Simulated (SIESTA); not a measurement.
The system is HgS.

```
CELL_PARAMETERS angstrom
0.00000 2.92585 2.92585
2.92585 0.00000 2.92585
2.92585 2.92585 0.00000
ATOMIC_POSITIONS crystal
Hg 0.00000 0.00000 0.00000
S 0.75000 0.75000 0.75000
```

Measurements of this composition are mostly on another form, of space group No. 152.

Base run:

| Item | Value |
| --- | --- |
| Program | SIESTA 5.4.2 |
| Functional | PBE |
| Potentials or basis | PseudoDojo 0.4 standard (PBE files) |
| Basis | DZP (energy shift 0.002 Ry) |
| Grid cutoff | 800 Ry |
| Energy shift | 0.002 Ry |
| k mesh | 8 × 8 × 8 |
| Occupations | fermi-dirac, width 0.05 eV |
| Spin | no spin polarisation |

Its results: band gap on the k mesh none (metal or under the smearing width); pressure 5.7 GPa.

Task: The run is repeated on the same cell with these changes: functional from PBE to RPBE. What comes out?

Result: Band gap on the k mesh none (metal or under the smearing width); pressure 7.8 GPa.

RPBE binds less tightly than PBE, so the same cell stands under more pressure.

Caveats: semicore shells carry a single zeta, which can move pressures by several GPa and volumes by a few percent; the valence orbitals were made in a potential fitted to the semicore shell under them, which widens gaps by tenths of an eV or more; the basis of atomic orbitals isn't converged, which shifts pressures, moduli and gaps; the basis holds too few empty states to meet the f-sum rule, so the spectrum is short of weight at high energy (some runs).

Cost: of two timed runs behind this (inputs of 2 atoms), the shorter needed 21 s of wall time and the longer 40 s, on one thread of Arm Neoverse V1. Among them: PBE single point, 21 s. The hosts were shared with other jobs.
